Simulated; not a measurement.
CoSi2 on a mismatched substrate

Computed with an electronic-structure code, DFT PBEsol, scalar-relativistic, plane waves, PAW. Run with 420 eV cutoff, 10×10×8 k-mesh, Gaussian smearing of 0.10 eV, no spin polarisation.

The relaxed crystal:

```
Co Si
1.0
     2.65625    2.65625    0.00000
    -2.65625    2.65625    0.00000
     0.00000    0.00000    5.31251
Co Si
2 4
Direct
  0.00000 0.00000 0.00000
  0.50000 0.50000 0.50000
  0.00000 0.50000 0.75000
  0.50000 0.00000 0.75000
  0.50000 0.00000 0.25000
  0.00000 0.50000 0.25000
```

The a-b plane is strained alike in both directions, as on a substrate, while c and the atoms relax within the symmetry that the strain leaves. Stress is positive in compression; energies are free energies at the smearing used, per atom. In a metal the modulus and the response of c depend on the k mesh and the smearing, and in simple metals such as Al they can be off by tens of per cent.

```csv
strain (%),c (Å),σ in plane (GPa),ΔE (meV/atom)
-4.5,5.6445,10.82,37.53
-3.0,5.5232,7.14,16.36
-1.5,5.4128,3.51,3.81
+0.0,5.3125,-0.14,0.00
+1.5,5.2244,-3.63,4.56
+3.0,5.1441,-7.00,16.95
+4.5,5.0761,-10.40,37.24
```

Problem. Get the biaxial modulus twice, from the stresses and from the energies of the innermost pair.

Solution. From stress: M = −Δσ/Δε = (3.51 − (-3.63)) / 0.030 = 238 GPa. Two in-plane directions each store σε/2, so the energy density is Mε²: M = (mean ΔE)/(V ε²) = 4.18 meV / (12.494 Å³ × 0.015²) × 0.16022 GPa Å³/meV = 238 GPa. The two agree.

Problem. How well does Mε², with M from the stresses, predict the outermost points?

Solution. 37.6 meV predicted against 37.5 computed at -4.5 %; 37.6 meV predicted against 37.2 computed at +4.5 %. The departures hold terms beyond second order and the noise of the energies.

Problem. How does c respond, and up to what thickness can a film with 1 % or 2 % misfit stay coherent on a thick substrate?

Solution. c answers with ε_c = −1.18 ε. In an isotropic solid that ratio is 2ν/(1 − ν), so ν = r/(2 + r) = 0.37. A film of thickness h stores Mε²h per area, 23.8 mJ/m² per nm at 1 %. The Matthews–Blakeslee balance for pure edge misfit dislocations, h = b/(8πf(1 + ν)) × (ln(h/b) + 1), with b taken as the in-plane vector a = 3.76 Å, solved by iteration, gives 3.5 nm at f = 1 % and 1.2 nm at 2 %. This is an isotropic estimate in which the moduli cancel; the real Burgers vector, glide system, anisotropy and slow kinetics can shift it by a factor of a few, mostly upward.

Wall times with 6 atoms in the input, where recorded: PBEsol single point, 25 s on one thread of AMD EPYC 7R43 (Zen 3); PBEsol cell relaxation (6 runs), 85 s to 2.2 min each on one thread of Arm Neoverse V1. Launch command: `dft run input.yaml --threads 1 --pin off --max-ram 2560MiB --backend cpu --events-out ev --progress --plain --runs-dir out`. Each time covers all that its run computed. The hosts were shared, and the program was a development build.
